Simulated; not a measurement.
# One run on VS2 (P-3m1): field of 200 T on the spins

Theory: DFT, PBE, all-electron LAPW, scalar-relativistic.

Command: `dft run input.yaml --threads 2 --pin off --max-ram 6144MiB --backend cpu --events-out ev --progress --plain --runs-dir out`

```yaml
crystal:
  lattice:
    - [3.2696652275, 0.0, 0.0]
    - [-1.6348326138, 2.8316131489, 0.0]
    - [0.0, 0.0, 5.93307177]
  atoms:
    - { symbol: V, position: [0.0, 0.0, 0.0], spin: -0.6 }
    - { symbol: S, position: [0.6666666667, 0.3333333333, 0.76062333] }
    - { symbol: S, position: [0.3333333333, 0.6666666667, 0.23937667] }
magnetization:
  spin_polarized: true
  magnetic_field: 200
kpoints:
  mp_grid: { grid: [9, 9, 5] }
scf:
  occupations: { method: fermi_dirac, width: 0.05 }
  convergence: { dr2_threshold: 1.0e-10 }
  lower_state_search: "off"
hamiltonian:
  xc: pbe
  pseudopotentials: { kind: all_electron, lapw: { basis_error: 0.001 } }
output:
  forces: true
  stress: true
  eigenvalues: false
```

Output:

```
settings of this run that can trade accuracy for cost: output.eigenvalues: false. Do not mix this run's numbers with those of runs without the same settings; the input reference describes each key
LAPW: plane waves up to 8.319 Å⁻¹, error target 1.0e-3 eV per atom; small_component_spin mean_spin; S in spheres of 1.064 Å, 14 of its electrons in bands, Dirac shells []; V in spheres of 1.298 Å, 13 of its electrons in bands, Dirac shells [] (how accurate: hamiltonian.pseudopotentials.lapw.basis_error, Limitations)
Engine: dft
Pseudopotentials: kind: all_electron
Pseudopotential: V, LAPW, valence charge 13, lapw/all_electron/scalar/gaussian/V, Koelling and Harmon's equation, gaussian nucleus
Pseudopotential: S, LAPW, valence charge 14, lapw/all_electron/scalar/gaussian/S, Koelling and Harmon's equation, gaussian nucleus
Functional definition: PBE
  parameter kappa = 0.804
  parameter beta = 0.06672455060314922
  exchange = pbe_x(kappa = kappa, mu = beta*pi^2/3)
  correlation = pbe_c(beta = beta)
Crystal: 3 atoms, lattice volume = 54.931 Å³
Basis set: ecut = 263.68681283490446 eV, 549 PW (Γ), exchange–correlation at level 2
Bands: 25, of which v1, the nominal top of the filled ones, is band 21 counted from 1 (20 counted from 0)
Symmetry: 12 space group operations
Space group: P-3m1 (ITA 164), of the structure as read, at distance tolerance 3.8e-5 Å
Magnetic group: BNS 164.85 (UNI 1315), of the structure as read, at distance tolerance 3.8e-5 Å
k-points: 50 of 405
Non-local potential: V, projectors of the file, none
Non-local potential: S, projectors of the file, none
Initial density: superposition of atomic densities (chi_scale 0.1, normalization cell, long waves kept (reshape's long-wave potential 0.09 eV rms))
Starting moments: Σ|m| = 0.6 μB on 1 of 3 sites
Magnetic field: 200 T along the axis of the moments, on the spin alone (11.5768 meV per μB along it)
Initial wavefunctions: plane waves of lowest kinetic energy (no species holds an atomic orbital)
Functional: x = pbe(κ = 0.804, μ = 0.2195149727645171), c = pbe(β = 0.06672455060314922)
iter 1 solved again at ethr=2.65e-3 eV; its pass at ethr=1.00e-1 eV (dr2=1.09e0 eV) is discarded
SCF iter   1: F=—  HF=-47560.529122 eV  |F-HF|=—  |Δ(HF+E_count)|=         —  Δρ=2.03e-2 (↑2.02e-2 ↓2.03e-2)  dr2=1.09e0  dr2_m=4.04e-3  M=-0.441 μB ∫|m|=0.521 μB  β_m=0.30  ethr=2.65e-3  ⟨swp⟩=2.0  Hψ=17869  notcnv=0
preconditioner: auto → Kerker (q_TF=auto, 2.598 Å⁻¹)  [metal: Δε(μ)=0.017 eV  Ē_g=7.514 eV  σ=0.050 eV  W_gap=0.09  n_scr=22 (ndim 8)  ℏωp=20.7 eV  f_vac=0.037  D(μ)=2.05/eV (n_scr^D=22)]
spin=Collinear: Kerker preconditioning applied to the charge; magnetization (m = ρ↑ − ρ↓) channel mixes plain (no charge-response kernel on spin).
SCF iter   2: F=—  HF=-47560.411340 eV  |F-HF|=—  |Δ(HF+E_count)|=   1.18e-1  Δρ=1.75e-2 (↑1.75e-2 ↓1.75e-2)  dr2=2.72e0  dr2_m=1.18e-3  M=-0.498 μB ∫|m|=0.613 μB  β_m=1.00  ethr=2.65e-3  ⟨swp⟩=2.9  Hψ=7650  notcnv=0
SCF iter   3: F=—  HF=-47560.187968 eV  |F-HF|=—  |Δ(HF+E_count)|=   2.23e-1  Δρ=1.10e-2 (↑1.10e-2 ↓1.10e-2)  dr2=8.11e-1  dr2_m=2.02e-4  M=-0.531 μB ∫|m|=0.650 μB  β_m=1.00  ethr=2.65e-3  ⟨swp⟩=2.0  Hψ=7322  notcnv=0
SCF iter   4: F=—  HF=-47560.026253 eV  |F-HF|=—  |Δ(HF+E_count)|=   1.62e-1  Δρ=4.92e-3 (↑3.63e-3 ↓4.92e-3)  dr2=1.81e-1  dr2_m=4.66e-4  M=-0.569 μB ∫|m|=0.704 μB  β_m=1.00  ethr=1.98e-3  ⟨swp⟩=2.9  Hψ=7364  notcnv=0
SCF iter   5: F=—  HF=-47560.038252 eV  |F-HF|=—  |Δ(HF+E_count)|=   1.20e-2  Δρ=6.26e-3 (↑6.26e-3 ↓6.25e-3)  dr2=1.50e-1  dr2_m=2.29e-5  M=-0.576 μB ∫|m|=0.713 μB  β_m=0.30  ethr=4.40e-4  ⟨swp⟩=2.9  Hψ=7593  notcnv=0
iter 6 solved again at ethr=2.86e-5 eV; its pass at ethr=3.65e-4 eV (dr2=1.17e-2 eV) is discarded
SCF iter   6: F=—  HF=-47559.996060 eV  |F-HF|=—  |Δ(HF+E_count)|=   4.22e-2  Δρ=1.86e-3 (↑1.42e-3 ↓1.86e-3)  dr2=1.17e-2  dr2_m=1.74e-4  M=-0.591 μB ∫|m|=0.743 μB  β_m=1.00  ethr=2.86e-5  ⟨swp⟩=2.0  Hψ=12502  notcnv=0
SCF iter   7: F=—  HF=-47559.998968 eV  |F-HF|=—  |Δ(HF+E_count)|=         —  Δρ=1.02e-3 (↑1.02e-3 ↓9.89e-4)  dr2=2.24e-3  dr2_m=1.11e-4  M=-0.607 μB ∫|m|=0.771 μB  β_m=1.00  ethr=2.85e-5  ⟨swp⟩=2.0  Hψ=7005  notcnv=0
the basis was enlarged: its passes take 956.7 KiB over the memory plan, 2 of 2 planned eigensolver slots
SCF iter   8: F=—  HF=-47560.000664 eV  |F-HF|=—  |Δ(HF+E_count)|=   1.70e-3  Δρ=6.49e-4 (↑5.78e-4 ↓6.49e-4)  dr2=8.68e-4  dr2_m=8.39e-5  M=-0.623 μB ∫|m|=0.796 μB  β_m=1.00  ethr=5.45e-6  ⟨swp⟩=2.5  Hψ=7060  notcnv=0
SCF iter   9: F=—  HF=-47560.001585 eV  |F-HF|=—  |Δ(HF+E_count)|=   9.21e-4  Δρ=3.70e-4 (↑3.70e-4 ↓3.26e-4)  dr2=7.10e-5  dr2_m=4.80e-5  M=-0.634 μB ∫|m|=0.814 μB  β_m=1.00  ethr=2.12e-6  ⟨swp⟩=3.0  Hψ=7628  notcnv=0
SCF iter  10: F=—  HF=-47560.001753 eV  |F-HF|=—  |Δ(HF+E_count)|=   1.68e-4  Δρ=2.82e-4 (↑2.82e-4 ↓2.68e-4)  dr2=3.53e-5  dr2_m=3.12e-5  M=-0.643 μB ∫|m|=0.829 μB  β_m=1.00  ethr=1.73e-7  ⟨swp⟩=3.0  Hψ=7348  notcnv=0
SCF iter  11: F=—  HF=-47560.001884 eV  |F-HF|=—  |Δ(HF+E_count)|=   1.31e-4  Δρ=2.24e-4 (↑2.24e-4 ↓1.72e-4)  dr2=8.16e-6  dr2_m=1.88e-5  M=-0.649 μB ∫|m|=0.841 μB  β_m=0.30  ethr=8.61e-8  ⟨swp⟩=3.0  Hψ=7825  notcnv=0
Mixer restart at iter 11: flushing history
spin-set hold released at iteration 11 (site moments contracting): the magnetisation degrees of freedom join the quasi-Newton model from the next iteration; the mixer history was flushed
SCF iter  12: F=—  HF=-47560.001900 eV  |F-HF|=—  |Δ(HF+E_count)|=   1.56e-5  Δρ=2.02e-4 (↑1.77e-4 ↓2.02e-4)  dr2=5.68e-6  dr2_m=1.72e-5  M=-0.651 μB ∫|m|=0.843 μB  β_m=0.65  ethr=1.99e-8  ⟨swp⟩=2.2  Hψ=7048  notcnv=0
SCF iter  13: F=—  HF=-47560.001933 eV  |F-HF|=—  |Δ(HF+E_count)|=   3.29e-5  Δρ=2.17e-4 (↑2.17e-4 ↓9.21e-5)  dr2=2.66e-5  dr2_m=1.13e-5  M=-0.654 μB ∫|m|=0.849 μB  β_m=0.11  ethr=1.39e-8  ⟨swp⟩=2.9  Hψ=7412  notcnv=0
SCF iter  14: F=—  HF=-47560.001946 eV  |F-HF|=—  |Δ(HF+E_count)|=   1.32e-5  Δρ=1.53e-4 (↑1.53e-4 ↓1.18e-4)  dr2=2.87e-6  dr2_m=9.07e-6  M=-0.657 μB ∫|m|=0.853 μB  β_m=0.33  ethr=1.39e-8  ⟨swp⟩=2.5  Hψ=7162  notcnv=0
SCF iter  15: F=—  HF=-47560.001988 eV  |F-HF|=—  |Δ(HF+E_count)|=   4.17e-5  Δρ=6.01e-5 (↑6.01e-5 ↓5.57e-5)  dr2=1.05e-7  dr2_m=1.67e-6  M=-0.666 μB ∫|m|=0.868 μB  β_m=0.78  ethr=7.01e-9  ⟨swp⟩=3.2  Hψ=8050  notcnv=0
SCF iter  16: F=—  HF=-47560.001996 eV  |F-HF|=—  |Δ(HF+E_count)|=   8.12e-6  Δρ=1.27e-5 (↑1.27e-5 ↓1.21e-5)  dr2=5.56e-7  dr2_m=1.69e-9  M=-0.672 μB ∫|m|=0.880 μB  β_m=0.89  ethr=2.56e-10  ⟨swp⟩=4.0  Hψ=8995  notcnv=0
SCF iter  17: F=—  HF=-47560.001996 eV  |F-HF|=—  |Δ(HF+E_count)|=   3.29e-7  Δρ=4.56e-6 (↑4.56e-6 ↓3.65e-6)  dr2=5.45e-8  dr2_m=7.07e-10  M=-0.672 μB ∫|m|=0.879 μB  β_m=0.95  ethr=2.56e-10  ⟨swp⟩=3.0  Hψ=7921  notcnv=0
SCF iter  18: F=—  HF=-47560.001996 eV  |F-HF|=—  |Δ(HF+E_count)|=   4.83e-8  Δρ=1.38e-6 (↑1.37e-6 ↓1.38e-6)  dr2=5.80e-9  dr2_m=9.24e-11  M=-0.672 μB ∫|m|=0.879 μB  β_m=0.97  ethr=1.33e-10  ⟨swp⟩=3.0  Hψ=7445  notcnv=0
SCF iter  19: F=—  HF=-47560.001996 eV  |F-HF|=—  |Δ(HF+E_count)|=   6.69e-9  Δρ=4.46e-7 (↑4.46e-7 ↓3.96e-7)  dr2=5.90e-10  dr2_m=3.96e-12  M=-0.672 μB ∫|m|=0.879 μB  β_m=0.97  ethr=1.42e-11  ⟨swp⟩=3.0  Hψ=7708  notcnv=0
SCF iter  20: F=—  HF=-47560.001996 eV  |F-HF|=—  |Δ(HF+E_count)|=   1.06e-9  Δρ=2.99e-7 (↑2.19e-7 ↓2.99e-7)  dr2=4.57e-10  dr2_m=1.44e-12  M=-0.672 μB ∫|m|=0.879 μB  β_m=0.92  ethr=3.23e-12 (applied; sched 1.44e-12)  ⟨swp⟩=3.0  Hψ=7218  notcnv=0
SCF iter  21: F=—  HF=-47560.001996 eV  |F-HF|=—  |Δ(HF+E_count)|=  5.09e-11  Δρ=1.70e-7 (↑1.45e-7 ↓1.70e-7)  dr2=1.94e-10  dr2_m=1.53e-13  M=-0.672 μB ∫|m|=0.879 μB  β_m=0.76  ethr=3.14e-12 (applied; sched 1.11e-12)  ⟨swp⟩=2.0  Hψ=7014  notcnv=0
SCF iter  22: F=-47560.001996 eV  HF=-47560.001996 eV  |F-HF|=7.28e-11  |Δ(HF+E_count)|=  4.37e-11  Δρ=7.62e-8 (↑4.29e-8 ↓7.62e-8)  dr2=3.34e-11  dr2_m=1.79e-13  M=-0.672 μB ∫|m|=0.879 μB  ethr=3.14e-12 (applied; sched 1.00e-12)  ⟨swp⟩=2.0  Hψ=7014  notcnv=0
SCF 1 converged in 22 iterations: F = -47560.001996 eV  dr2 = 3.34e-11
the SCF converged with its net moment against the magnetic field (magnetization.magnetic_field): its Zeeman energy is +7.777e-3 eV, and its state with every spin reversed lies at least 1.555e-2 eV lower. The run did not go on from there, or did not close there
SCF converged after 22 iterations
Magnetization: -0.6718 μB (20.1641 up, 20.8359 down)
Absolute magnetization: 0.8793 μB (∫|ρ↑−ρ↓|)
Spin contamination: 0.0298 ħ² per cell (⟨S²⟩ above its minimum at these occupations)
Per-site moments (μB) at R_I (Å): [(-0.6919689213674403, 1.298159737951744), (0.0339341498323531, 1.0641799453973235), (0.0339341498323531, 1.0641799453973235)]
Free energy (F): -47560.001996 eV
Harris-Foulkes:  -47560.001996 eV  (|F-HF|=7.28e-11)
Internal energy: -47559.989203 eV  (E = F + TS)
E sigma→0 (E₀):  -47559.995599 eV
Entropy (-TS):   -0.012793 eV (-4.264 meV/atom)
Fermi energy:    9.048294 eV
--- Per-component energies (eV) ---
  E_band       = -2709.126103
  E_kinetic    = 47928.020761
  E_xc         = -2631.455192
  E_zeeman     = 0.007777  (= −μ_B·B·M)
  E_electrostatic = -92856.562549  (all electrons and nuclei)
  E_smearing   = -0.012793  (= −TS)
  E_closure    = 0.000000  (closes the sum)
  E_atoms      = -47540.848454  (free atoms, spherical and without spin; not in F)
  Σ components = -47560.001996   (vs F -47560.001996, Δ=0.00e0)
  Basis errors (estimates in eV, not in F): energy 4.8e-4 per atom: plane waves 4.3e-4 (2.5e-4 summed), levels above the bands 1.6e-22, relativity 1.7e-8, radial functions 4.9e-5, core shells 1.1e-7; eigenvalues (radial functions only) 2.1e-6; not estimated: angular momenta, meshes, grids; target (lapw.basis_error) 1.0e-3; muffin-tin radii S 1.064 Å, V 1.298 Å
--- Forces (eV/Å), atoms counted from 1 ---
  atom   1  V     -0.00000000     0.00000000     0.00000000
  atom   2  S     -0.00000000     0.00000000    -0.16022697
  atom   3  S      0.00000000    -0.00000000     0.16022697
  max |Σ_I F_I| component: 2.63e-31 eV/Å
--- Stress (GPa, compression-positive) ---
       -2.338790      -0.000000      -0.000000
       -0.000000      -2.338790       0.000000
       -0.000000       0.000000       2.315426
  P = ⅓ Tr σ = -0.7874 GPa (-7.874 kbar)
settings of this run that can trade accuracy for cost: output.eigenvalues: false. Do not mix this run's numbers with those of runs without the same settings; the input reference describes each key
```

Site moments (μB): V1 -0.69, S2 0.03, S3 0.03. Cell moment -0.67 μB.

The magnetic group in the log treats spin as a scalar label, without spin–orbit coupling.

The runs typed with the search for lower states off end where their start leads. None of this fixes the real material's magnetic order: only patterns that fit the cell were computed, without spin fluctuations and on one mesh and smearing, with a functional that can overstate moments.

It took 32 s on 2 threads of Arm Neoverse V2, on a shared host, peak memory 0.49 GiB.
